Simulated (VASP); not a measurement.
# InP (P6_3mc) in VASP: notebook

Aim: see how the results for InP move with the level of theory and the settings. Levels: PBEsol, r2SCAN. Tasks: single point.

Program: VASP 6.6.1. These are calculated values, not measurements. Logs are shortened: lines on timing, memory, paths and dates and some standing lists are left out, and cuts for length are marked.

### 1 The crystal as given

It takes space group P6_3mc (No. 186, hexagonal). Conventional cell: a = 4.149 Å, b = 4.149 Å, c = 6.810 Å, α = 90.00°, β = 90.00°, γ = 120.00°. In (site symmetry 3m) is surrounded by 4 P at 2.54 to 2.55 Å. P (site symmetry 3m) is surrounded by 4 In at 2.54 to 2.55 Å.

Measurements of this composition are mostly on another form, of space group No. 216.

### 2 Single point, PBEsol

Input file INCAR:

```
PREC = Accurate
ENCUT = 700
EDIFF = 1E-6
ISMEAR = 0
SIGMA = 0.02
LREAL = F
LASPH = T
NELM = 80
ALGO = Normal
ISIF = 2
LWAVE = F
LCHARG = T
GGA = PS
LELF = T
LVHAR = T
NBANDS = 26
```

Input file KPOINTS:

```
regular mesh
0
Gamma
  12 12 6
```

Input file POSCAR:

```
InP
1.0
    4.1493500000      0.0000000000      0.0000000000
   -2.0746700000      3.5934400000      0.0000000000
    0.0000000000      0.0000000000      6.8104200000
In P
2 2
Direct
    0.6666700000      0.3333300000      0.5001700000
    0.3333300000      0.6666700000      0.0001700000
    0.6666700000      0.3333300000      0.8748300000
    0.3333300000      0.6666700000      0.3748300000
```

Potentials or basis: VASP PAW PBE potentials, release 64 (In_d, P).

Run with:

```bash
$ cat potpaw_PBE.64/In_d/POTCAR potpaw_PBE.64/P/POTCAR > POTCAR
$ mpirun -np 1 vasp_std > vasp.out
```

OUTCAR:

```text
PREC = Accurate
   ENCUT = 700
   EDIFF = 1E-6
   ISMEAR = 0
   LREAL = F
   LASPH = T
   NELM = 80
   ISIF = 2
   GGA = PS

 ion  position               nearest neighbor table
   1  0.667  0.333  0.500-   4 2.54   4 2.54   4 2.54   3 2.55
   2  0.333  0.667  0.000-   3 2.54   3 2.54   3 2.54   4 2.55
   3  0.667  0.333  0.875-   2 2.54   2 2.54   2 2.54   1 2.55
   4  0.333  0.667  0.375-   1 2.54   1 2.54   1 2.54   2 2.55

  LATTYP: Found a hexagonal cell.
 ALAT       =     4.1493500000
 C/A-ratio  =     1.6413221348

  Lattice vectors:

 A1 = (   4.1493500000,   0.0000000000,   0.0000000000)
 A2 = (  -2.0746700000,   3.5934400000,   0.0000000000)
 A3 = (   0.0000000000,   0.0000000000,   6.8104200000)

Analysis of symmetry for initial positions (statically):
=====================================================================
 Subroutine PRICEL returns:
 Original cell was already a primitive cell.

 Routine SETGRP: Setting up the symmetry group for a
 hexagonal supercell.

 Subroutine GETGRP returns: Found  4 space group operations
 (whereof  2 operations were pure point group operations)
 out of a pool of 24 trial point group operations.

The static configuration has the point symmetry C_1h.
 The point group associated with its full space group is C_2v.

Analysis of symmetry for dynamics (positions and initial velocities):
=====================================================================
 Subroutine PRICEL returns:
 Original cell was already a primitive cell.

 Routine SETGRP: Setting up the symmetry group for a
 hexagonal supercell.

 Subroutine GETGRP returns: Found  4 space group operations
 (whereof  2 operations were pure point group operations)
 out of a pool of 24 trial point group operations.

The dynamic configuration has the point symmetry C_1h.
 The point group associated with its full space group is C_2v.

 Subroutine INISYM returns: Found  4 space group operations
 (whereof  2 operations are pure point group operations),
 and found     1 'primitive' translations

----------------------------------------------------------------------------------------

                                     Primitive cell

  volume of cell :     101.5464

  direct lattice vectors                    reciprocal lattice vectors
     4.149350000  0.000000000  0.000000000     0.241001603  0.139142102  0.000000000
    -2.074670000  3.593440000  0.000000000     0.000000000  0.278284875  0.000000000
     0.000000000  0.000000000  6.810420000     0.000000000  0.000000000  0.146833822

  length of vectors
     4.149350000  4.149345327  6.810420000     0.278284561  0.278284875  0.146833822

  position of ions in fractional coordinates (direct lattice)
     0.666670000  0.333330000  0.500170000
     0.333330000  0.666670000  0.000170000
     0.666670000  0.333330000  0.874830000
     0.333330000  0.666670000  0.374830000

  ion indices of the primitive-cell ions
   primitive index   ion index
                 1           1
                 2           2
                 3           3
                 4           4

----------------------------------------------------------------------------------------

 KPOINTS: regular mesh

Automatic generation of k-mesh.
 Grid dimensions read from file:
 generate k-points for:   12   12    6

 Generating k-lattice:

  Cartesian coordinates                     Fractional coordinates (reciprocal lattice)
     0.020083467  0.011595175  0.000000000     0.083333333  0.000000000  0.000000000
     0.000000000  0.023190406  0.000000000     0.000000000  0.083333333  0.000000000
     0.000000000  0.000000000  0.024472304     0.000000000  0.000000000  0.166666667

  Length of vectors
     0.023190380  0.023190406  0.024472304

  Shift w.r.t. Gamma in fractional coordinates (k-lattice)
     0.000000000  0.000000000  0.000000000

 Subroutine IBZKPT returns following result:
 ===========================================

 Found    172 irreducible k-points:

 Following reciprocal coordinates:
            Coordinates               Weight
  0.000000  0.000000  0.000000      1.000000
  0.083333 -0.000000  0.000000      4.000000
 -0.083333  0.083333  0.000000      2.000000
  0.166667 -0.000000  0.000000      4.000000
 -0.166667  0.166667  0.000000      2.000000
  0.250000 -0.000000  0.000000      4.000000
[... 16 lines left out ...]
 -0.083333  0.416667  0.000000      4.000000
 -0.416667  0.333333  0.000000      4.000000
 [... further k-points ...]
   k-points           NKPTS =    172   k-points in BZ     NKDIM =    172   number of bands    NBANDS=     26
   number of dos      NEDOS =    301   number of ions     NIONS =      4
   total plane-waves  NPLWV =  77760
   dimension x,y,z NGX =    36 NGY =   36 NGZ =   60
   dimension x,y,z NGXF=    72 NGYF=   72 NGZF=  120
   ions per type =               2   2
   NGX,Y,Z   is equivalent  to a cutoff of  14.42, 14.42, 14.65 a.u.
   NGXF,Y,Z  is equivalent  to a cutoff of  28.85, 28.85, 29.29 a.u.
 SYSTEM =  unknown system
   PREC   = accura    normal or accurate (medium, high low for compatibility)
   ISTART =      0    job   : 0-new  1-cont  2-samecut
   ICHARG =      2    charge: 1-file 2-atom 10-const
   ISPIN  =      1    spin polarized calculation?
   LNONCOLLINEAR =      F non collinear calculations
   LSORBIT =      F    spin-orbit coupling
   LASPH  =      T    aspherical Exc in radial PAW
   ENCUT  =  700.0 eV  51.45 Ry    7.17 a.u.   8.95  8.95 14.69*2*pi/ulx,y,z
   NELM   =     80;   NELMIN=  2; NELMDL= -5     # of ELM steps
   EDIFF  = 0.1E-05   stopping-criterion for ELM
   LREAL  =      F    real-space projection
   EDIFFG = 0.1E-04   stopping-criterion for IOM
   NSW    =      0    number of steps for IOM
   IBRION =     -1    ionic relax: 0-MD 1-quasi-New 2-CG
   NFREE  =      0    steps in history (QN), initial steepest desc. (CG)
   ISIF   =      2    stress and relaxation
   ISYM   =      2    0-nonsym 1-usesym 2-fastsym
   POTIM  = 0.5000    time-step for ionic-motion
   TEBEG  =    0.0;   TEEND  =   0.0 temperature during run
   PSTRESS=    0.0 pullay stress
   NELECT =      36.0000    total number of electrons
   NUPDOWN=      -1.0000    fix difference up-down
   EMIN   =  10.00;   EMAX   =-10.00  energy-range for DOS
   EFERMI =   0.00;   METHOD = LEGACY
   ISMEAR =     0;   SIGMA  =   0.02  broadening in eV -4-tet -1-fermi 0-gaus
   EFERMI_NEDOS =   21; number of points for ismear=-14 and -15
   IALGO  =     38    algorithm
   IMIX   =      4    mixing-type and parameters
     AMIX     =   0.40;   BMIX     =  1.00
     AMIX_MAG =   1.60;   BMIX_MAG =  1.00
  volume/ion in A,a.u.               =      25.39       171.32
  Fermi-wavevector in a.u.,A,eV,Ry     =   1.158655  2.189541 18.265574  1.342482
  Thomas-Fermi vector in A             =   2.295255
   LORBIT       =      0    0 simple, 1 ext, 2 COOP (PROOUT), +10 PAW based schemes
   GGA     = PS    functional components
   LHFCALC =     F    Hartree Fock is set to
   AEXX    =    0.0000 exact exchange contribution
   IVDW    =     0    specifies the selected vdW correction
   LEPSILON=     F    determine dielectric tensor
   LRPA    =     F    only Hartree local field effects (RPA)
 non-spin polarized calculation
 Gauss-broadening in eV      SIGMA  =   0.02
  energy-cutoff  :      700.00
  volume of cell :      101.55
 maximum number of plane-waves:      4302
   NGX = 17   NGY = 17   NGZ = 29

 number of electron      35.9999993 magnetization

 Free energy of the ion-electron system (eV)
  ---------------------------------------------------
  ext. energy  EPLUGINS =         0.00000000
  ---------------------------------------------------
  free energy    TOTEN  =       -18.29577521 eV

  energy without entropy =      -18.29577521  energy(sigma->0) =      -18.29577521

 E-fermi :   5.1421     XC(G=0):  -9.4345

 val. band max:        5.0405198870   @ k =   0.0000   0.0000   0.0000
 cond. band min:       5.6736061742   @ k =   0.0000   0.0000   0.0000
 fundamental gap:      0.6330862872
 Fermi energy:         5.1421345273

 k-point     1 :       0.0000    0.0000    0.0000
  band No.  band energies     occupation
      1      -9.2547      2.00000
      2      -9.1345      2.00000
      3      -9.1280      2.00000
      4      -9.1280      2.00000
      5      -9.1058      2.00000
      6      -9.1058      2.00000
[... 18 lines left out ...]
     25      10.4394      0.00000
     26      12.5942      0.00000

 k-point     2 :       0.0833   -0.0000    0.0000
  band No.  band energies     occupation
      1      -9.2584      2.00000
      2      -9.1385      2.00000
      3      -9.1301      2.00000
      4      -9.1244      2.00000
      5      -9.1017      2.00000
      6      -9.1013      2.00000
[... 18 lines left out ...]
     25      10.6600      0.00000
     26      12.0749      0.00000

 k-point     3 :      -0.0833    0.0833    0.0000
  band No.  band energies     occupation
      1      -9.2584      2.00000
      2      -9.1384      2.00000
      3      -9.1301      2.00000
      4      -9.1244      2.00000
      5      -9.1017      2.00000
      6      -9.1013      2.00000
[... 18 lines left out ...]
     25      10.6602      0.00000
     26      12.0751      0.00000

 k-point     4 :       0.1667   -0.0000    0.0000
  band No.  band energies     occupation
      1      -9.2690      2.00000
      2      -9.1630      2.00000
      3      -9.1221      2.00000
      4      -9.1154      2.00000
      5      -9.0900      2.00000
      6      -9.0893      2.00000
[... 18 lines left out ...]
     25      11.2539      0.00000
     26      11.3161      0.00000
[... 496 lines left out ...]
      1      -9.3017      2.00000
      2      -9.2413      2.00000
      3      -9.0990      2.00000
      4      -9.0941      2.00000
      5      -9.0540      2.00000
      6      -9.0504      2.00000
[... 18 lines left out ...]
     25      12.0298      0.00000
     26      12.4276      0.00000

 k-point    23 :      -0.0833    0.4167    0.0000
  band No.  band energies     occupation
      1      -9.3017      2.00000
      2      -9.2413      2.00000
      3      -9.0989      2.00000
      4      -9.0941      2.00000
      5      -9.0540      2.00000
      6      -9.0505      2.00000
[... 18 lines left out ...]
     25      12.0298      0.00000
     26      12.4275      0.00000

 k-point    24 :      -0.4167    0.3333    0.0000
  band No.  band energies     occupation
      1      -9.3017      2.00000
      2      -9.2413      2.00000
      3      -9.0990      2.00000
      4      -9.0941      2.00000
      5      -9.0540      2.00000
      6      -9.0504      2.00000
[... 18 lines left out ...]
     25      12.0298      0.00000
     26      12.4275      0.00000

 [... further k-points ...]

------------------------ aborting loop because EDIFF is reached ----------------------------------------

  FORCE on cell =-STRESS in cart. coord.  units (eV):
  Direction    XX          YY          ZZ          XY          YZ          ZX
  --------------------------------------------------------------------------------------
  -------------------------------------------------------------------------------------
  Total       -0.0028366     -0.0021993     -0.0043004      0.0005519      0.0000000      0.0000000
  in kB       -0.0447547     -0.0347006     -0.0678510      0.0087070      0.0000000      0.0000000
  external PRESSURE =      -0.0491021 kB  Pullay stress =       0.0000000 kB

 VOLUME and BASIS-vectors are now :
 -----------------------------------------------------------------------------
  energy-cutoff  :      700.00
  volume of cell :      101.55
      direct lattice vectors                 reciprocal lattice vectors
     4.149350000  0.000000000  0.000000000     0.241001603  0.139142102  0.000000000
    -2.074670000  3.593440000  0.000000000     0.000000000  0.278284875  0.000000000
     0.000000000  0.000000000  6.810420000     0.000000000  0.000000000  0.146833822

 POSITION                                       TOTAL-FORCE (eV/Angst)
 -----------------------------------------------------------------------------------
      2.07470      1.19780      3.40637        -0.000302      0.000174      0.002664
     -0.00002      2.39564      0.00116         0.000302     -0.000174      0.002664
      2.07470      1.19780      5.95796        -0.000315      0.000182     -0.002664
     -0.00002      2.39564      2.55275         0.000315     -0.000182     -0.002664
 -----------------------------------------------------------------------------------
    total drift:                                0.000000      0.000000      0.000135

  FREE ENERGIE OF THE ION-ELECTRON SYSTEM (eV)
  ---------------------------------------------------
  free  energy   TOTEN  =       -18.2957752131 eV

  energy  without entropy=      -18.2957752131  energy(sigma->0) =      -18.29577521
```

Wall time 6.8 min (1 thread of AMD EPYC 9R14 (Zen 4), shared host); peak memory 0.65 GiB.

Results:

```yaml
Free_energy: -18.2958 eV
Pressure: 0.0 GPa
Band_gap_on_the_k_mesh: 0.63 eV, direct
```

Forces on the atoms (eV/Å):
```
In   0.000  0.000  0.003
In   0.000  0.000  0.003
P    0.000  0.000 -0.003
P    0.000  0.000 -0.003
```

Caveat: the PAW data sets were made with another functional, which shifts forces and pressure a little; spin-orbit coupling is left out, which moves the levels of the heavy elements.

### 3 Single point, PBEsol

INCAR, as its differences from that of step 2:

```diff
@@ -1,3 +1,3 @@
 PREC = Accurate
-ENCUT = 700
+ENCUT = 520
 EDIFF = 1E-6
```

Input file KPOINTS:

```
regular mesh
0
Gamma
  15 15 8
```

POSCAR is that of step 2.

Potentials or basis: VASP PAW PBE potentials, release 64 (In_d, P).

Run with:

```bash
$ cat potpaw_PBE.64/In_d/POTCAR potpaw_PBE.64/P/POTCAR > POTCAR
$ mpirun -np 1 vasp_std > vasp.out
```

It took 7.4 min on 1 thread of AMD EPYC 9R14 (Zen 4), shared host; peak memory 0.72 GiB.

Results (log left out):

- Free energy: -18.2950 eV
- Pressure: 0.0 GPa
- Band gap on the k mesh: 0.63 eV, direct

Forces on the atoms (eV/Å):
```
In   0.000  0.000  0.002
In   0.000  0.000  0.002
P    0.000  0.000 -0.002
P    0.000  0.000 -0.002
```

Levels at points of the mesh, in eV from the valence-band top:
| k point | band 16 | band 17 | band 18 | band 19 | band 20 | band 21 |
| --- | --- | --- | --- | --- | --- | --- |
| (0.00, 0.00, 0.00) | -0.11 | 0.00 | 0.00 | 0.63 | 1.12 | 3.88 |
| (0.00, 0.00, 0.50) | -0.57 | -0.57 | -0.57 | 1.71 | 1.71 | 4.48 |

Caveat: the PAW data sets were made with another functional, which shifts forces and pressure a little; spin-orbit coupling is left out, which moves the levels of the heavy elements; an odd mesh through Γ misses points on the zone boundary, where band edges often lie.

[end of part 1 of 2]
